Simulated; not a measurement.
The system is MnAu.

```
CELL_PARAMETERS angstrom
3.18872 0.00000 0.00000
0.00000 3.18872 0.00000
0.00000 0.00000 3.30986
ATOMIC_POSITIONS crystal
Au 0.00000 0.00000 0.00000
Mn 0.50000 0.50000 0.50000
```

The cell comes from a database or a generator and needn't be the stable form of this composition.

Base run:

```yaml
Program: an electronic-structure code
Functional: LDA
Potentials_or_basis: all-electron LAPW, scalar-relativistic
Cutoff: 248 eV
Density_cutoff: 992 eV
Basis_error_allowed: 0.001 eV/atom
k_mesh: 8 × 8 × 8
Occupations: fermi-dirac, width 0.05 eV
Spin: collinear spin, ferromagnetic start
Starting_moments: "[0.0, 4.0] μB"
```

Its results: pressure -13.2 GPa; net moment 4.02 μB per cell; site moments Au +0.07; Mn +3.89 μB.

**Question.** After a change of settings the same cell gave: pressure -1.7 GPa; net moment 4.34 μB per cell; site moments Au +0.04; Mn +4.28 μB. Which change was it?
A. functional from LDA to PBEsol
B. functional from LDA to PBEsol; hubbard terms from none to Au d U = 6 eV, Mn d U = 6 eV
C. functional from LDA to r2SCAN
D. functional from LDA to PBEsol; potentials or basis from all-electron LAPW, scalar-relativistic to all-electron LAPW, inner shells corrected to Dirac's equation

**Answer.** C.

Not every run made on this cell is shown here.

Timing: 10 timed runs behind this (inputs of 2 atoms) needed 22 s to 3 min of wall time each (median 40 s), on 2 threads of Arm Neoverse V2 or Intel Xeon at 2.5 GHz (Skylake/Cascade Lake). For example: PBEsol band structure (4 runs), 22 to 35 s each; LDA band structure, 2 min; r2SCAN band structure, 3 min. Each time covers all that its run computed. The hosts were shared, and the program was a development build.
